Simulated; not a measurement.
# Be on an Al site in AlN

Computed with a plane-wave PAW code (scalar-relativistic, PAW set soft_2): PBE, collinear spin where a state has unpaired electrons to hold, 420 eV cutoff, k-mesh 2×2×2 shifted by half a step.

The relaxed host crystal (Kohn–Sham gap 4.03 eV over the whole zone):

```cif
data_structure
_symmetry_space_group_name_H-M 'P 1'
_symmetry_Int_Tables_number 1
_cell_length_a 3.1302
_cell_length_b 3.1302
_cell_length_c 5.0180
_cell_angle_alpha 90.000
_cell_angle_beta 90.000
_cell_angle_gamma 120.000
_cell_volume 42.58
loop_
_atom_site_label
_atom_site_type_symbol
_atom_site_fract_x
_atom_site_fract_y
_atom_site_fract_z
_atom_site_occupancy
Al1 Al 0.66667 0.33333 0.49923 1
Al2 Al 0.33333 0.66667 0.99923 1
N1 N 0.66667 0.33333 0.88077 1
N2 N 0.33333 0.66667 0.38077 1
```

Supercell of 36 atoms, rows of the matrix [[-2,-1,1],[1,-1,1],[1,2,1]] times the cell vectors; Be on an Al site at (0.667, 0.333, 0.499) in fractions of the cell above. Atoms are relaxed at the host's cell; charged cells sit in a uniform background.

Task: How does the lattice relax around the defect, and where do the electrons go?

Result: Distances from the Be atom (Å), by shell of the perfect crystal:

```
shell  perfect crystal             charge 0            charge -1
  4 N             1.91  1.86 (1.79 to 2.06)                 1.85
 6 Al             3.09  3.06 (2.97 to 3.16)  3.05 (3.03 to 3.07)
  1 N             3.10                 3.00                 3.15
 6 Al             3.13                 3.10                 3.10
```

```tsv
charge	moment of the cell (μB)	moment on Be (μB)	gap of the cell on the mesh (eV)	carriers
0	0.50	0.00	0.00	in a band of the host or near its edge
-1	0.00	0.00	5.05	none in the bands
```

On this mesh the host's own supercell has a gap of 5.22 eV.

At charge 0 a carrier lies in a band of the host or at its edge (levels aligned by the semicore states), so it isn't shown to be bound to the defect (semilocal functionals spread carriers too far and can miss a bound one), and no level is taken from that state. At charge 0 one N atom holds 0.14 μB, more than any other, so the carrier is partly trapped there.

No formation energy is given for the neutral state, since the neutral cell holds a carrier in a band.

No transition between neighbouring charges can be given. Lowest charge for a Fermi level at mid gap: -1, at the conduction band bottom: -1 (among the charges 0, -1). With the Fermi level at the valence band top the state -1 costs 3.52 eV, and 1.50 eV with the Fermi level at mid gap, which lies 2.02 eV above the valence band top; atoms are taken from and to the elements' standard states.

Relaxed cell at charge -1:

```
AlN Be_Al charge -1
1.0
    -4.6953   -2.7108    5.0180
     4.6953   -2.7108    5.0180
     0.0000    5.4217    5.0180
Be Al N
1 17 18
Direct
  0.6130 0.6130 0.2797
  0.6107 0.2805 0.6069
  0.2805 0.9403 0.2774
  0.9403 0.2805 0.2774
  0.2805 0.6107 0.6069
  0.6107 0.9403 0.9472
  0.2774 0.2774 0.9441
  0.9428 0.9428 0.6095
  0.9403 0.6107 0.9472
  0.8851 0.5564 0.5518
  0.8877 0.2218 0.8885
  0.5564 0.8851 0.5518
  0.2218 0.2218 0.5543
  0.5570 0.5570 0.8943
  0.8851 0.8851 0.2231
  0.5570 0.2276 0.2237
  0.2218 0.8877 0.8885
  0.2276 0.5570 0.2237
  0.7351 0.7351 0.4018
  0.7372 0.4051 0.7391
  0.4051 0.0724 0.4039
  0.0724 0.4051 0.4039
  0.4051 0.7372 0.7391
  0.7372 0.0724 0.0718
  0.4037 0.4037 0.0704
  0.0706 0.0706 0.7373
  0.0724 0.7372 0.0718
  0.6810 0.3578 0.3477
  0.6812 0.0159 0.6825
  0.3578 0.6810 0.3477
  0.0159 0.0159 0.3478
  0.3483 0.3483 0.6824
  0.6810 0.6810 0.0245
  0.3483 0.0157 0.0150
  0.0159 0.6812 0.6825
  0.0157 0.3483 0.0150
```

Caveats: semilocal functionals make gaps too small, which shifts levels too; small supercell, so energies and levels can be off by tenths of an eV; the atoms kept the symmetry of the start, so a distorted state could lie lower.

Cost: 6 of the runs behind this took 0.82 to 40 s of wall time each (median 3.5 s), on 8 threads of Arm Neoverse V2. Of these: PBE cell relaxation (4 atoms), 1.4 s; PBE single point (36 atoms), 1.8 s; PBE phonon run, 5.3 s; PBE relaxation (2 runs, 36 atoms), 9.5 to 40 s each. Launch command: `dft run input.yaml --threads 8 --pin off --max-ram 16384MiB --backend cpu --events-out ev --progress --plain --runs-dir out`. Each time covers all that its run computed. The machines were shared, and the program was a development build.
